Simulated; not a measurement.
BaLiF3:

```xyz
5
Lattice="3.9886 0.0000 0.0000 0.0000 3.9886 0.0000 0.0000 0.0000 3.9886" Properties=species:S:1:pos:R:3 pbc="T T T"
Ba    0.0000    0.0000    0.0000
F     1.9943    0.0000    1.9943
F     1.9943    1.9943    0.0000
F     0.0000    1.9943    1.9943
Li    1.9943    1.9943    1.9943
```

The cell comes from a database or a generator and needn't be the stable form of this composition.

Base run:

```yaml
Program: an electronic-structure code
Functional: PBEsol
Potentials_or_basis: all-electron LAPW, scalar-relativistic
Cutoff: 259 eV
Density_cutoff: 1035 eV
Basis_error_allowed: 0.002 eV/atom
k_mesh: 7 × 7 × 7
Occupations: fermi-dirac, width 0.05 eV
Spin: no spin polarisation
```

Its results: band gap on the k mesh 6.58 eV, direct; pressure -1.7 GPa.

**Question.** The run is repeated on the same cell with these changes: functional from PBEsol to LDA. What comes out?

**Answer.** Band gap on the k mesh 6.56 eV, direct; pressure -5.9 GPa.

LDA binds more tightly than PBEsol, so the same cell stands under less pressure.

Caveats: spin-orbit coupling is left out, which moves the levels of the heavy elements.

Not every run made on this cell is shown here.

Wall-clock times with 5 atoms in the input: LDA band structure, 4.8 s; PBEsol band structure, 5 s. They ran on 4 threads of Arm Neoverse V1. The times give a sense of scale, and aren't a controlled comparison. The hosts were shared, and the program was a development build.
